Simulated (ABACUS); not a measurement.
Pa:

```
Pa
1.0
    -1.96250    1.96250    1.61900
     1.96250   -1.96250    1.61900
     1.96250    1.96250   -1.61900
Pa
1
Direct
  0.00000 0.00000 0.00000
```

- Program: ABACUS 3.10.1
- Task: single point
- Functional: PBE
- Potentials or basis: PseudoDojo NC SR 0.4.1 PBE standard, unnamed-code NC actinides
- Cutoff: 1361 eV
- Density cutoff: 5442 eV
- Basis: DZP LCAO (the cutoffs set its grid)
- k mesh: 11 × 11 × 11
- Occupations: fermi-dirac, width 0.05 eV
- Spin: no spin polarisation

On this cell: pressure 0.4 GPa; band gap on the k mesh none (metal or under the smearing width).

The same run follows on a disturbed copy (cell strained at random at fixed volume):

```
Pa
1.0
    -1.94881    1.89700    1.57386
     1.97805   -1.98037    1.71036
     1.94550    1.97706   -1.67492
Pa
1
Direct
  0.97013 0.96499 0.96842
```

Q: What does the disturbed cell give?

A: The energy (extrapolated to zero smearing) moves by +24.7 meV/atom; pressure 0.7 GPa; band gap on the k mesh none (metal or under the smearing width).

Stress tensor (GPa, compression positive):
```
 3.22 -0.14 -1.37
-0.14  2.12  3.35
-1.37  3.35 -3.26
```

Caveats: the atomic orbitals were generated for these runs and aren't a published set; spin-orbit coupling is left out, which moves the levels of the heavy elements; the basis of atomic orbitals isn't converged, which shifts pressures, moduli and gaps.

Time and hardware: of two timed runs behind this (PBE single point), the shorter took 18 s of wall time and the longer 34 s, on 4 MPI ranks of Intel Xeon Platinum 8175M (Skylake/Cascade Lake). Launch command: `OMP_NUM_THREADS=1 mpirun -np 4 abacus > log`. The hosts were shared, so the times are rough.
